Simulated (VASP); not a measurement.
Crystal: KNbO3.

```
CELL_PARAMETERS angstrom
4.02918 0.00000 0.00000
0.00000 4.02918 0.00000
0.00000 0.00000 4.02918
ATOMIC_POSITIONS crystal
Nb 0.50000 0.50000 0.50000
K 0.00000 0.00000 0.00000
O 0.50000 0.50000 0.00000
O 0.50000 0.00000 0.50000
O 0.00000 0.50000 0.50000
```

Measurements of this composition are mostly on another form, of space group No. 38.

```yaml
Program: VASP 6.6.1
Task: relaxation of cell and atoms
Functional: AM05
Potentials_or_basis: VASP PAW PBE potentials, release 64 (Nb_sv, K_sv, O)
Cutoff: 600 eV
k_mesh: 5 × 5 × 5
Occupations: fermi-dirac, width 0.05 eV
Spin: no spin polarisation
```

At the start: pressure -5.2 GPa; volume 13.08 Å³/atom.

**Question.** Where does the relaxation end?

**Answer.** Over 3 steps the energy falls by 6.4 meV/atom and the volume is 12.70 Å³/atom (-2.9 %); space group Pm-3m (No. 221, to 0.05 Å).

The path:
| step | energy change (eV) | largest force (eV/Å) | pressure (GPa) | volume (Å³) |
| --- | --- | --- | --- | --- |
| 1 | 0.0000 | 0.0000 | -5.19 | 65.41 |
| 2 | 0.0072 | 0.0000 | 6.43 | 61.48 |
| 3 | -0.0319 | 0.0000 | -0.03 | 63.50 |

Final structure:
```
Nb K O
1.0
     3.98962    0.00000    0.00000
     0.00000    3.98962    0.00000
     0.00000    0.00000    3.98962
Nb K O
1 1 3
Direct
  0.50000 0.50000 0.50000
  0.00000 0.00000 0.00000
  0.50000 0.50000 0.00000
  0.50000 0.00000 0.50000
  0.00000 0.50000 0.50000
```

Caveat: the PAW data sets were made with another functional, which shifts forces and pressure a little.

Time and hardware: the AM05 cell relaxation behind this (5 atoms in its input) took 48 s on one MPI rank of Intel Xeon Platinum 8488C (Sapphire Rapids). Launch command: `mpirun -np 1 vasp_std > vasp.out`. The host was shared, so the time is rough.
